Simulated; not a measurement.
Crystal: NbAl3.

```
CELL_PARAMETERS angstrom
-1.91698 1.91698 4.29245
1.91698 -1.91698 4.29245
1.91698 1.91698 -4.29245
ATOMIC_POSITIONS crystal
Nb 0.00000 0.00000 0.00000
Al 0.25000 0.75000 0.50000
Al 0.75000 0.25000 0.50000
Al 0.50000 0.50000 0.00000
```

The cell comes from a database or a generator and needn't be the stable form of this composition.

Base run:

- Program: an electronic-structure code
- Functional: r2SCAN
- Potentials or basis: built-in PAW
- Cutoff: 500 eV
- Density cutoff: 2000 eV
- k mesh: 10 × 10 × 10
- Occupations: fermi-dirac, width 0.05 eV
- Spin: no spin polarisation

Its results: band gap on the k mesh none (metal or under the smearing width); pressure -0.1 GPa.

Task: After a change of settings the same cell gave: band gap on the k mesh none (metal or under the smearing width); pressure -4.0 GPa. Which change was it?
A. functional from r2SCAN to LDA; cutoff from 500 eV to 420 eV; density cutoff from 2000 eV to 1680 eV
B. k mesh from 10 × 10 × 10 to 7 × 7 × 7; spin from no spin polarisation to spin-orbit coupling, no magnetisation; potential files from those of the base run to others of the same set
C. functional from r2SCAN to BLYP; cutoff from 500 eV to 420 eV; density cutoff from 2000 eV to 1680 eV
D. functional from r2SCAN to PBEsol; cutoff from 500 eV to 420 eV; density cutoff from 2000 eV to 1680 eV

Result: A.

Caveats: the PAW data sets come from PBE, with cores solved anew for the run's functional, which leaves a small shift of forces and pressure.

Not every run made on this cell is shown here.

Wall time of the runs with 4 atoms in the input: LDA band structure, 7.7 s; PBEsol band structure, 7.8 s; BLYP band structure, 8.1 s; r2SCAN band structure, 16 s; r2SCAN band structure with spin-orbit coupling, 85 s. They ran on one thread of Intel Xeon at 2.3 GHz. This isn't a like-for-like benchmark. The hosts were shared with other jobs. The program was a development build.
